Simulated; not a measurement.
A 7-atom cell of Sr₂SnO₄ started from a crystallographic database, relaxed with r2SCAN. The symmetry is I4/mmm (No. 139, tetragonal); a = 4.057 Å, c = 12.623 Å in the conventional setting, 14.84 Å³ an atom. Around Sr lie 9 O at 2.40–2.88 Å; around Sn lie 6 O at 2.03–2.06 Å; around O lie 1 Sn at 2.06 Å and 5 Sr at 2.40–2.88 Å; around O lie 2 Sn at 2.03 Å and 4 Sr at 2.74 Å.

3 runs of a plane-wave code on this cell differ in the functional (and in the settings that go with it). Levels are in eV from each run's valence top; v1 is the last filled band, c1 the first empty one.

Run A, mean stress -0.6 GPa (compression positive):
```tsv
point	v2	v1	c1	c2
Γ	-0.38	-0.38	4.51	6.45
X	-0.38	0.00	6.73	7.91
P	-0.27	-0.27	7.21	7.21
N	-0.50	-0.30	7.87	7.98
```

Run B, mean stress +4.0 GPa (compression positive):
```tsv
point	v2	v1	c1	c2
Γ	-0.38	-0.38	2.93	4.84
X	-0.39	0.00	5.11	6.18
P	-0.26	-0.26	5.57	5.57
N	-0.61	-0.28	6.15	6.33
```

Run C, mean stress -0.7 GPa (compression positive):
```tsv
point	v2	v1	c1	c2
Γ	-0.38	-0.38	5.24	7.19
X	-0.38	0.00	7.49	8.67
P	-0.27	-0.27	7.96	7.96
N	-0.50	-0.31	8.63	8.74
```

**Question.** Match the runs to PBE, HSE06, PBE0.

**Answer.** A is HSE06, B is PBE, C is PBE0. In order of the gap: PBE 2.93, HSE06 4.51, PBE0 5.24 eV.

No spin polarisation and no zero-point or thermal motion.

No spin-orbit coupling is included; it can move band edges with weight on the heavy atoms by tenths of an eV.

The stress of a hybrid is loosely converged in these runs.

Wall time of the runs with 7 atoms in the input: PBE band structure, 8.5 s on 2 threads; PBE relaxation, 57 s on 2 threads; r2SCAN relaxation, 58 s on 2 threads; HSE06 single point, 2.4 min on one NVIDIA H100 GPU, with 2 threads; PBE0 single point, 2.9 min on one NVIDIA H100 GPU, with 2 threads. They ran on 2 threads of AMD EPYC 7R13 (Zen 3), plus one NVIDIA H100 GPU for 2 of the runs. Each time covers all that its run computed. The hosts were shared, and the program was a development build.
